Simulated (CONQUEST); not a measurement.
Crystal: Ag.

```xyz
2
Lattice="2.8889 0.0000 0.0000 0.0000 2.8889 0.0000 0.0000 0.0000 4.0855" Properties=species:S:1:pos:R:3 pbc="T T T"
Ag    0.0000    0.0000    0.0000
Ag    1.4444    1.4444    2.0427
```

Base run:

```yaml
Program: CONQUEST 1.3
Functional: PBE
Potentials_or_basis: PseudoDojo NC PBE, DZP, grid cutoff 120 Ha
k_mesh: 9 × 9 × 7
Occupations: fermi-dirac, width 0.05 eV
Spin: no spin polarisation
```

Its results: band gap on the k mesh none (metal or under the smearing width); pressure 5.0 GPa.

Question: After a change of settings the same cell gave: band gap on the k mesh none (metal or under the smearing width); pressure 6.8 GPa. Which change was it?
A. potentials or basis from PseudoDojo NC PBE, DZP, grid cutoff 120 Ha to PseudoDojo NC PBE, DZ, grid cutoff 120 Ha
B. potentials or basis from PseudoDojo NC PBE, DZP, grid cutoff 120 Ha to PseudoDojo NC PBE, SZP, grid cutoff 120 Ha
C. potentials or basis from PseudoDojo NC PBE, DZP, grid cutoff 120 Ha to PseudoDojo NC PBE, SZ, grid cutoff 120 Ha

Answer: B.

Caveats: the basis of atomic orbitals isn't converged, which shifts pressures, moduli and gaps; the run breaks the cell's symmetry a little; the box holds several primitive cells, so bands are folded and the points are those of the box's own zone (some runs); the atomic basis is small (some runs).

Time and hardware: 6 timed runs behind this (PBE single point) took 14 to 95 s of wall time each (median 29 s), on one thread of various Intel Xeon processors. Launch command: `Conquest`. The hosts were shared with other jobs, which can slow a run.
